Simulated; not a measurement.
A run of the program:

File input.yaml:

```yaml
crystal:
  lattice:
    - [2.71467, -5.952317, 0.0]
    - [2.71467, 5.952317, 0.0]
    - [-2.44315, 0.0, 2.714908]
  atoms:
    - { symbol: Cd, position: [0.116613, 0.823199, 0.93899] }
    - { symbol: Cd, position: [0.823199, 0.116613, 0.93899] }
    - { symbol: O, position: [0.222576, 0.69969, 0.423491] }
    - { symbol: O, position: [0.69969, 0.222576, 0.423491] }
    - { symbol: O, position: [0.668326, 0.668326, 0.824743] }
    - { symbol: O, position: [0.046598, 0.046598, 0.630294] }
hamiltonian:
  xc: r2scan
  pseudopotentials: { kind: paw }
kpoints:
  mp_grid: { grid: [7, 7, 10] }
  band_path:
    path:
      - [[0.0, -0.5, 0.5], [0.0, 0.0, 0.0], [0.0, 0.5, 0.0]]
      - [[0.0, 0.0, 0.5], [0.0, 0.0, 0.0], [-0.5, 0.0, 0.0]]
      - [[-0.5, -0.5, 0.5], [0.0, 0.0, 0.0], [-0.5, 0.5, 0.0]]
      - [[-0.5, 0.0, 0.5], [0.0, 0.0, 0.0]]
    npoints: 14
scf:
  occupations: { method: fermi_dirac, width: 0.05 }
  n_extra_bands: 15
output:
  forces: true
  stress: true
  eigenvalues: true
  fatbands: false
  write_density: true
  write_potential: true
  elf: true
  volumetric_format: npy
```

Potentials or basis: built-in PAW.

Run with:

```console
$ dft run input.yaml --threads 2 --pin off --max-ram 5632MiB --backend cpu --events-out ev --progress --plain --runs-dir out
```

Hardware: 2 threads of Intel(R) Xeon(R) Platinum 8488C (Sapphire Rapids), with other jobs on the host.

Task: Estimate the wall time of this run.

Result: Run time: 66 s on 2 threads of Intel(R) Xeon(R) Platinum 8488C (Sapphire Rapids) (shared host), peak memory 0.94 GiB. Counts: scf iterations 9, plane waves 2217, k points 144, bands 47.
